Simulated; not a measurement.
**Choice of functional: MnRh**

```xyz
2
Lattice="3.0275 0.0000 0.0000 0.0000 3.0275 0.0000 0.0000 0.0000 3.0275" Properties=species:S:1:pos:R:3 pbc="T T T"
Mn    0.0000    0.0000    0.0000
Rh    1.5137    1.5137    1.5137
```

Atom numbers follow the list: Mn1, Rh2.

Conventional cell: a = 3.027 Å, b = 3.027 Å, c = 3.027 Å, α = 90.00°, β = 90.00°, γ = 90.00°. Around Mn (atom 1) lie 8 Rh at 2.62 Å. Rh (atom 2) is surrounded by 8 Mn at 2.62 Å.

The cell is the one relaxed in the Materials Project (mp-417), not relaxed further here; entries there can be hypothetical.

Other magnetic orders may lie lower; this is the state that the run reached.

One fixed cell is solved with several functionals by all-electron LAPW, scalar-relativistically. A positive pressure means that the functional wants a larger cell.

The runs use a Γ-centred 11×11×11 k mesh, Fermi–Dirac smearing of 0.05 eV, basis error target 1 meV/atom, spin-polarised from start moments Mn1 4, Rh2 1 μB.

```tsv
setting	P (GPa)	spin moment on Mn1 (μB)	lowest spin-up level at Γ above −25 eV, from the valence-band top or, without a gap, the Fermi level (eV)
PBE	0.83	3.51	-7.92
LDA	-14.13	3.42	-8.03
PBEsol	-7.57	3.49	-8.01
r²SCAN	-0.75	3.76	-7.98
```

Time and hardware: 4 timed runs behind this (inputs of 2 atoms) took 34 s to 2.6 min of wall time each, on one thread of AMD EPYC 9R45 (Zen 5) or Arm Neoverse N1. Launch command: `dft run input.yaml --threads 1 --pin off --max-ram 3072MiB --backend cpu --events-out ev --progress --plain --runs-dir out`. The hosts were shared, and the program was a development build.
